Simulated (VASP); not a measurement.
Crystal: ScF3.

```
Sc F
1.0
     4.01245    0.00000    0.00000
     0.00000    4.01245    0.00000
     0.00000    0.00000    4.01245
Sc F
1 3
Direct
  0.00000 0.00000 0.00000
  0.00000 0.00000 0.50000
  0.00000 0.50000 0.00000
  0.50000 0.00000 0.00000
```

* Program: VASP 6.6.1
* Task: relaxation of cell and atoms
* Functional: BLYP
* Dispersion: D3
* Potentials or basis: VASP PAW PBE potentials, release 64 (Sc_sv, F)
* Cutoff: 600 eV
* k mesh: 7 × 7 × 7
* Occupations: fermi-dirac, width 0.05 eV
* Spin: no spin polarisation

At the start: pressure 4.3 GPa; volume 16.15 Å³/atom.

Where does the relaxation end?

Over 3 steps the energy falls by 9.4 meV/atom and the volume is 16.87 Å³/atom (+4.5 %); space group Pm-3m (No. 221, to 0.05 Å).

The path:
| step | energy change (eV) | largest force (eV/Å) | pressure (GPa) | volume (Å³) |
| --- | --- | --- | --- | --- |
| 1 | 0.0000 | 0.0000 | 4.31 | 64.60 |
| 2 | -0.0314 | 0.0000 | -1.60 | 68.75 |
| 3 | -0.0377 | 0.0000 | -0.04 | 67.50 |

Final structure:
```
Sc F
1.0
     4.07157    0.00000    0.00000
     0.00000    4.07157    0.00000
     0.00000    0.00000    4.07157
Sc F
1 3
Direct
  0.00000 0.00000 0.00000
  0.00000 0.00000 0.50000
  0.00000 0.50000 0.00000
  0.50000 0.00000 0.00000
```

Caveat: the PAW data sets were made with another functional, which shifts forces and pressure a little.

Run time: the BLYP+D3 cell relaxation behind this (4 atoms in its input) took 70 s of wall time on one MPI rank of AMD EPYC 9R45 (Zen 5). Launch command: `mpirun -np 1 vasp_std > vasp.out`. The host was shared with other jobs.
